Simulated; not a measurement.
## InGa$_{3}$N$_{4}$: do energies and stresses tell the same story?

The calculation used DFT PBEsol, scalar-relativistic, plane waves, PAW.

Settings: cutoff 420 eV, Γ-centred mesh 12×12×4 on the computed 8-atom cell, Gaussian smearing of 0.02 eV; no spin polarisation.

Relaxed cell: P3m1, a = 3.264 Å, b = 3.264 Å, c = 10.713 Å, α = 90.00°, β = 90.00°, γ = 120.00°, 8 atoms in the primitive cell. Whether it is the stable form of this composition wasn't checked.

Energies at zero smearing and pressures from the stress tensor, at volumes with shape and atoms relaxed:
```csv
V (Å³/atom),E − E(first) (meV/atom),P (GPa)
10.873,0.00,28.60
11.244,-55.49,19.62
11.614,-91.83,11.99
11.985,-111.87,5.51
12.356,-118.08,0.00
12.726,-112.53,-4.68
13.097,-96.97,-8.65
13.591,-63.29,-13.03
```

Check P = −dE/dV between neighbouring volumes, and get the bulk modulus from the pressures alone.

With 1 eV/Å³ = 160.2 GPa:
```json
{"middle V (Å³/atom)": "11.058", "−ΔE/ΔV (GPa)": "23.985", "mean P (GPa)": "24.110"}
{"middle V (Å³/atom)": "11.429", "−ΔE/ΔV (GPa)": "15.706", "mean P (GPa)": "15.807"}
{"middle V (Å³/atom)": "11.800", "−ΔE/ΔV (GPa)": "8.663", "mean P (GPa)": "8.753"}
{"middle V (Å³/atom)": "12.170", "−ΔE/ΔV (GPa)": "2.684", "mean P (GPa)": "2.758"}
{"middle V (Å³/atom)": "12.541", "−ΔE/ΔV (GPa)": "-2.399", "mean P (GPa)": "-2.338"}
{"middle V (Å³/atom)": "12.912", "−ΔE/ΔV (GPa)": "-6.723", "mean P (GPa)": "-6.666"}
{"middle V (Å³/atom)": "13.344", "−ΔE/ΔV (GPa)": "-10.920", "mean P (GPa)": "-10.840"}
```

The two differ by 0.13 GPa at most. The mean of two end pressures misses the average over a step by about ΔV² P″/12, up to 0.12 GPa here; with that taken off 0.00 GPa remains. Around V = 12.356 Å³/atom, the two neighbours give B = −V ΔP/ΔV = 12.356 × 10.19 / 0.741 = 169.8 GPa, against B0 = 168.8 GPa from the Birch–Murnaghan fit of the energies.

Wall times with 8 atoms in the input, where recorded: PBEsol cell relaxation, 57 s on 4 threads; PBEsol fixed-volume relaxation (7 runs), 65 s to 1.8 min each on 2 threads; PBEsol single point, 2.6 min on 2 threads. They ran on Arm Neoverse V1. Launch command of the longest: `dft run input.yaml --threads 2 --pin off --max-ram 5120MiB --backend cpu --events-out ev --progress --plain --runs-dir out`. This isn't a like-for-like benchmark. The hosts were shared, and the program was a development build.
